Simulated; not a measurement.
## A run on Al$_{3}$Ru$_{2}$ that went wrong

Someone meant to compute Al$_{3}$Ru$_{2}$ with PBEsol, plane waves and PAW and wrote this input.

```yaml
crystal:
  lattice:
    - [-1.538900875, 1.538900875, 7.14310203]
    - [1.538900875, -1.538900875, 7.14310203]
    - [1.538900875, 1.538900875, -7.14310203]
  atoms:
    - { symbol: Al, position: [0.0, 0.0, 0.0] }
    - { symbol: Al, position: [0.80618462, 0.80618462, 0.0] }
    - { symbol: Al, position: [0.19381538, 0.19381538, 0.0] }
    - { symbol: Ru, position: [0.60586857, 0.60586857, 0.0] }
    - { symbol: Ru, position: [0.39413143, 0.39413143, 0.0] }
basis:
  ecutwfc: 420
kpoints:
  mp_grid: { grid: [16, 16, 16] }
hamiltonian:
  xc: PW91x
scf:
  occupations: { method: gaussian, width: 0.1 }
output:
  forces: true
  stress: true
  eigenvalues: true
```

Command:

```bash
dft run input.yaml --threads 1 --pin off --max-ram 2560MiB --backend cpu --events-out ev --progress --plain --runs-dir out
```

From the log:

```text
Error: YAML parse error: error: line 17 column 7: hamiltonian.xc: unknown variant `PW91x`, expected one of `lda`, `lda-pw`, `pw92`, `pbe`, `pbesol`, `rpbe`, `revpbe`, `blyp`, `pbe0`, `revpbe0`, `b3lyp`, `b3lyp5`, `hse06`, `wpbeh`, `hiss`, `lc_wpbe`, `cam_b3lyp`, `hf`, `r2scan`, `r2scanh`, `r2scan0`, `r2scan50`
  --> <input>:17:7
   |
15 |   mp_grid: { grid: [16, 16, 16] }
16 | hamiltonian:
17 |   xc: PW91x
   |       ^ hamiltonian.xc: unknown variant `PW91x`, expected one of `lda`, `lda-pw`, `pw92`, `pbe`, `pbesol`, `rpbe`, `revpbe`, `blyp`, `pbe0`, `revpbe0`, `b3lyp`, `b3lyp5`, `hse06`, `wpbeh`, `hiss`, `lc_wpbe`, `cam_b3lyp`, `hf`, `r2scan`, `r2scanh`, `r2scan0`, `r2scan50`
18 | scf:
19 |   occupations: { method: gaussian, width: 0.1 }
   |
```

Question: Which fault does the input hold?
A. A functional's name that the program doesn't know
B. A Hubbard U on a species that isn't in the cell
C. A Hubbard U on a shell that the atom lacks
D. Starting moments far too small
E. Lattice vectors converted from bohr twice

Answer: A. The name isn't in the program's list. The cure is a listed name.

Fix:

```diff
 hamiltonian:
-  xc: PW91x
+  xc: pbesol
```

With the mended input the run converges and gives a largest force of 0.032 eV/Å, a pressure of -1.03 GPa.

Time of the mended run: 30 s on 1 thread of Arm Neoverse V2, with other jobs on the host, peak memory 0.64 GiB.